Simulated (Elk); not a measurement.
An Elk run on SmBi with settings drawn from a wide range, so not all are converged; totals and levels move with the basis, and no second program has checked them. These are results of Elk 11.2.3 with local patches, DFT, AM05, all-electron APW+lo, Dirac cores, scalar-relativistic bands, not measurements. Elk's input is in atomic units.

Command: `OMP_NUM_THREADS=1 elk` The run took 0.02 s on 1 thread of Arm Neoverse V1, on a shared host, peak memory 0.03 GiB.

```
tasks
  0
  110
  115
  15
  10

xctype
  30

rgkmax
  5.5

gmaxvr
  12

lmaxapw
  7

lmaxo
  7

lmaxi
  2

nrmtscf
  2

nempty
  12

epspot
  1e-05

epsengy
  0.0001

maxscl
  60

swidth
  0.001

stype
  0

lradstp
  4

mixtype
  3

hmaxvr
  4

reducebf
  0.5

spinpol
  .true.

tforce
  .false.

sppath
  './'

avec
  0.00000000000 6.05102935866 6.05102935866
  6.05102935866 0.00000000000 6.05102935866
  6.05102935866 6.05102935866 0.00000000000

atoms
  2
  'Sm.in'
  1
  0.000000000000 0.000000000000 0.000000000000   0.000 0.000 -2.000
  'Bi.in'
  1
  0.500000000000 0.500000000000 0.500000000000   0.000 0.000 0.000

ngridk
  9 9 9

wplot
  120 100 1
  -0.55 0.3
```

Muffin-tin radii in the species files: Bi 2.78, Sm 2.78 bohr.

The geometry is COD entry 9008715, unchecked; take it as a test cell. The listed cell was then made from it by scaling, straining or moving an atom.

Task: What does the run give?

Result: It refused before any iteration.
```
Error(init0): requested spin-polarised run with spin-unpolarised
 exchange-correlation functional
```
